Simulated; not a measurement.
**¹⁷O NMR of the central transition in WO₃**

Cell: a computed structure from the Materials Project (it need not be an observed phase) whose atoms were relaxed with PBE, the cell held.

```cif
data_WO3
_symmetry_space_group_name_H-M 'Im-3'
_symmetry_Int_Tables_number 204
_cell_length_a 7.5159
_cell_length_b 7.5159
_cell_length_c 7.5159
_cell_angle_alpha 90.000
_cell_angle_beta 90.000
_cell_angle_gamma 90.000
loop_
_atom_site_label
_atom_site_type_symbol
_atom_site_symmetry_multiplicity
_atom_site_Wyckoff_symbol
_atom_site_fract_x
_atom_site_fract_y
_atom_site_fract_z
W W 8 c 0.7500 0.2500 0.2500
O O 24 g 0.0000 0.2161 0.7199
```

One atom of each set is listed; the run and its k-mesh use a cell of 16 atoms with edges of 6.51, 6.51, 6.51 Å.

Computed with an electronic-structure code: DFT, PBE, plane waves and PAW, scalar-relativistic, 420 eV cutoff, Γ-centred 5×5×5 k-points, Fermi–Dirac smearing 0.02 eV.

¹⁷O has I = 5/2 and Q = -25.58 mb (Pyykkö 2018); at 16.4 T its Larmor frequency is ν₀ = 94.7 MHz. Only the quadrupole interaction is simulated: positions count from each site's isotropic chemical shift, and J coupling is left out, as are shift anisotropy and dipolar coupling, which fast spinning averages.

Simulated pattern of one O site (fast magic-angle spinning, Gaussian broadening 0.02 kHz):

(offset (kHz), height): (-0.5552, 0), (-0.5388, 1), (-0.5223, 5), (-0.5059, 5), (-0.4895, 5), (-0.4730, 6), (-0.4566, 6), (-0.4402, 6), (-0.4237, 6), (-0.4073, 6), (-0.3909, 6), (-0.3745, 7), (-0.3580, 8), (-0.3416, 41), (-0.3252, 84), (-0.3087, 61), (-0.2923, 48), (-0.2759, 43), (-0.2594, 40), (-0.2430, 39), (-0.2266, 38), (-0.2101, 38), (-0.1937, 39), (-0.1773, 40), (-0.1608, 42), (-0.1444, 45), (-0.1280, 51), (-0.1116, 61), (-0.0951, 88), (-0.0787, 100), (-0.0623, 21), (-0.0458, 0)

Task: Which |C_Q| and η does the pattern imply?

Result: The pattern spans 0.460 kHz before broadening and its centre of gravity is at -0.214 kHz, which fixes P_Q; the places of the horns and steps fix η. That gives P_Q = 1.84 MHz, |C_Q| = 1.84 MHz and η = 0.02. The sign of C_Q can't be read from the pattern.

At O V_zz points along the line of its two bonds (within 1°).

Without spin–orbit coupling the gradients at and beside W can be off by some per cent, at some sites by more.

Cost: the run behind this (16 atoms in its input) took 33 s (wall time) on one thread of Arm Neoverse V1. Command: `dft run input.yaml --threads 1 --pin off --max-ram 2560MiB --backend cpu --events-out ev --progress --plain --runs-dir out`. The host was shared, and the program was a development build.
